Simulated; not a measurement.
**Checking a converged run of CoCl₂**

CoCl₂ is taken in the coordinates of a database entry, unrelaxed (space group R-3m, primitive cell doubled), 6 atoms in the cell. Forces or pressure are large there, so the entry is far from the computed equilibrium and may be faulty or of a sample under other conditions, or the chosen U doesn't suit it. Source: COD entry 9009126; the sample's temperature and pressure aren't taken into account, and it need not be the stable phase.

All numbers below come from DFT, LDA+U, PAW, plane waves, scalar-relativistic (development build ahead of 0.2.0).

```yaml
crystal:
  lattice:
    - [1.77199913, 1.02306417, 5.81]
    - [-3.54399825, 2.04612835, 11.62]
    - [0.0, -2.04612835, 5.81]
  atoms:
    - { symbol: Co, position: [0.0, 0.0, 0.0], spin: 3.0 }
    - { symbol: Co, position: [0.0, 0.5, 0.0], spin: -3.0 }
    - { symbol: Cl, position: [0.25, 0.125, 0.25] }
    - { symbol: Cl, position: [0.25, 0.625, 0.25] }
    - { symbol: Cl, position: [0.75, 0.375, 0.75] }
    - { symbol: Cl, position: [0.75, 0.875, 0.75] }
magnetization:
  spin_polarized: true
hamiltonian:
  xc: lda
  pseudopotentials: { kind: paw }
  hubbard: { sites: [{ species: Co, l: d, u_eff: 4.2 }] }
basis:
  ecutwfc: 420
kpoints:
  mp_grid: { grid: [7, 4, 7] }
scf:
  occupations: { method: fermi_dirac, width: 0.1 }
  lower_state_search: "off"
output:
  forces: true
  stress: true
  write_density: true
  write_potential: true
  elf: true
  volumetric_format: npy
```

The run was started with:
```sh
dft run input.yaml --threads 2 --pin off --max-ram 5120MiB --backend cpu --events-out ev --progress --plain --runs-dir out
```

It took 24 s on 2 threads of Arm Neoverse V2, on a shared host, peak memory 0.77 GiB.

The end of the output:

```
SCF converged after 20 iterations
Magnetization: 0.0000 μB (31.0000 up, 31.0000 down)
Absolute magnetization: 5.7316 μB (∫|ρ↑−ρ↓|, with the PAW one-centre terms)
Spin contamination: 3.0018 ħ² per cell (⟨S²⟩ above its minimum at these occupations)
Per-site moments (μB) at R_I (Å): [(2.6258, 1.0350), (-2.6258, 1.0350), (0.0402, 1.0350), (-0.0402, 1.0350), (-0.0402, 1.0350), (0.0402, 1.0350)]
Free energy (F): -14301.792898 eV
Harris-Foulkes:  -14301.792898 eV  (|F-HF|=3.17e-9)
Internal energy: -14301.792886 eV  (E = F + TS)
E sigma→0 (E₀):  -14301.792892 eV
Entropy (-TS):   -0.000012 eV (-0.002 meV/atom)
Fermi energy:    5.184379 eV
--- Forces (eV/Å), atoms counted from 1 ---
  atom   1  Co    -0.00000000     0.00000000     0.00000000
  atom   2  Co     0.00000000     0.00000000     0.00000000
  atom   3  Cl     0.00292461    -0.00168853     1.19501633
  atom   4  Cl     0.00292461    -0.00168853     1.19501633
  atom   5  Cl    -0.00292461     0.00168853    -1.19501633
  atom   6  Cl    -0.00292461     0.00168853    -1.19501633
--- Stress (GPa, compression-positive) ---
       -6.146914      -0.058802      -0.022745
       -0.058802      -6.214812       0.013132
       -0.022748       0.013134      -8.777281
  P = ⅓ Tr σ = -7.0463 GPa (-70.463 kbar)
```

A static U favours moments and orbital order; the result depends on U and need not be the measured state.

Site moments are taken inside atomic spheres and don't add up to the total.

Eigenvalues of the Hubbard occupation matrices: Co1 up 1.00 1.00 1.00 1.00 1.00, down 0.03 0.16 0.16 0.99 0.99; Co2 up 0.03 0.16 0.16 0.99 0.99, down 1.00 1.00 1.00 1.00 1.00.

Task: The run converged. Is this the lowest state of the cell, and if not, what lies lower and how is it reached?

Result: No. A state 1.9 meV/atom (0.011 eV per cell) lower exists in this cell: ferromagnetic, site moments Co1 2.63, Co2 2.63 μB, total 6.00 μB per cell, a gap of 2.33 eV on the k-mesh. It was reached from: parallel moments, default search for lower states [Co1 3.00, Co2 3.00 μB]; the moments in brackets, symmetry off, default search [Co1 3.00, Co2 3.00 μB]. Its occupation eigenvalues are Co1 up 1.00 1.00 1.00 1.00 1.00, down 0.03 0.16 0.16 0.99 0.99; Co2 up 1.00 1.00 1.00 1.00 1.00, down 0.03 0.16 0.16 0.99 0.99. States within about 5 meV/atom are too close for this mesh, smearing and search to settle their order. This multiple of the primitive cell fits some opposed orders; other multiples fit others. Orders that need a larger cell or non-collinear spins weren't tried.
